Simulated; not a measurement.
The system is NbRh.

```xyz
2
Lattice="2.8420 0.0000 0.0000 0.0000 2.8420 0.0000 0.0000 0.0000 3.8090" Properties=species:S:1:pos:R:3 pbc="T T T"
Rh    1.4210    1.4210    1.9045
Nb    0.0000    0.0000    0.0000
```

Program: an electronic-structure code. Alike in all runs: potentials or basis built-in PAW; cell as given; cutoff (eV) 420. Hardware: 2 threads of Arm Neoverse V1, with other jobs on the host.

Problem. Order these runs on this cell by their wall time, lowest first.
A. task band structure; level PBEsol; spin SOC, no magnetisation; k mesh 7 × 7 × 5; smearing fermi-dirac 0.05 eV; points for each segment of the path 14
B. task band structure; level RPBE; spin off; k mesh 9 × 9 × 7; smearing fermi-dirac 0.05 eV; points for each segment of the path 14
C. task single point; level PBE; spin off; k mesh 9 × 9 × 7; smearing gaussian 0.025 eV

Solution. C (1 s), B (2.3 s), A (18 s).
